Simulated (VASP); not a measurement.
HCl, 2 atoms in the cell. The structure is orthorhombic, space group Imm2 (No. 44). Conventional cell: a = 4.251 Å, b = 5.748 Å, c = 4.344 Å, α = 90.00°, β = 90.00°, γ = 90.00°. H (site symmetry mm2) is surrounded by 1 Cl at 1.28 Å. Cl (site symmetry mm2) is surrounded by 1 H at 1.28 Å. The cell comes from a database or a generator and needn't be the stable form of this composition.

| Property | Result |
| --- | --- |
| Program | VASP 6.6.1 |
| Task | single point |
| Functional | LDA |
| Potentials or basis | VASP PAW LDA potentials, release 64 (H, Cl) |
| Cutoff | 520 eV |
| k mesh | 6 × 6 × 6 |
| Occupations | gaussian, width 0.1 eV |
| Spin | no spin polarisation |
| Dipole correction | no |
| Further INCAR settings | ALGO = Normal; EDIFF = 1e-07; NBANDS = 11 |

Potentials or basis: VASP PAW LDA potentials, release 64 (H, Cl).

Command:

```bash
$ cat potpaw_LDA.64/H/POTCAR potpaw_LDA.64/Cl/POTCAR > POTCAR
$ mpirun -np 1 vasp_std > vasp.out
```

Hardware: 1 thread of Intel(R) Xeon(R) Platinum 8488C (Sapphire Rapids), on a shared host.

Q: Estimate the wall time of this run.

A: Run time: 16 s on 1 thread of Intel(R) Xeon(R) Platinum 8488C (Sapphire Rapids) (shared host), peak memory 0.15 GiB. Counts: scf iterations 13, k points 46.
